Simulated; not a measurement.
TaAl3:

```
CELL_PARAMETERS angstrom
-1.92060 1.92060 4.27010
1.92060 -1.92060 4.27010
1.92060 1.92060 -4.27010
ATOMIC_POSITIONS crystal
Ta 0.50000 0.50000 0.00000
Al 0.25000 0.75000 0.50000
Al 0.75000 0.25000 0.50000
Al 0.00000 0.00000 0.00000
```

- Program: an electronic-structure code
- Task: relaxation of cell and atoms
- Functional: PBEsol
- Dispersion: D3(BJ)
- Potentials or basis: built-in PAW
- Cutoff: 420 eV (not typed: the program's choice for these potentials)
- k mesh: 10 × 10 × 10
- Occupations: fermi-dirac, width 0.05 eV
- Spin: no spin polarisation

At the start: volume 15.75 Å³/atom.

Question: Where does the relaxation end?

Answer: It ends after 7 steps and the volume is 15.07 Å³/atom (-4.3 %); space group I4/mmm (No. 139, to 0.05 Å).

The path:
```csv
step,energy change (eV),largest force (eV/Å),volume (Å³)
1,0.0000,0.0000,63.00
2,-0.0120,0.0000,58.17
3,-0.0531,0.0000,60.43
4,-0.0534,0.0000,60.31
5,-0.0526,0.0000,60.31
6,-0.0526,0.0000,60.29
7,-0.0526,0.0000,60.29
```

Final structure:
```
CELL_PARAMETERS angstrom
-1.89370 1.89370 4.20299
1.89370 -1.89370 4.20299
1.89370 1.89370 -4.20299
ATOMIC_POSITIONS crystal
Ta 0.50000 0.50000 0.00000
Al 0.25000 0.75000 0.50000
Al 0.75000 0.25000 0.50000
Al 0.00000 0.00000 0.00000
```

Caveat: the plane-wave basis is chosen anew once the cell has moved, so the energies of steps on either side of that aren't comparable; pairwise dispersion overbinds metals, which lowers pressure and volume; the PAW data sets come from PBE, with cores solved anew for the run's functional, which leaves a small shift of forces and pressure.

The PBEsol+D3(BJ) cell relaxation behind this (4 atoms in its input) needed 25 s on 2 threads of Intel Xeon Platinum 8488C (Sapphire Rapids), with a peak memory of 0.49 GiB. Launch command: `dft run input.yaml --threads 2 --pin off --max-ram 5632MiB --backend cpu --events-out ev --progress --plain --runs-dir out`. The host was shared with other jobs. The program was a development build.
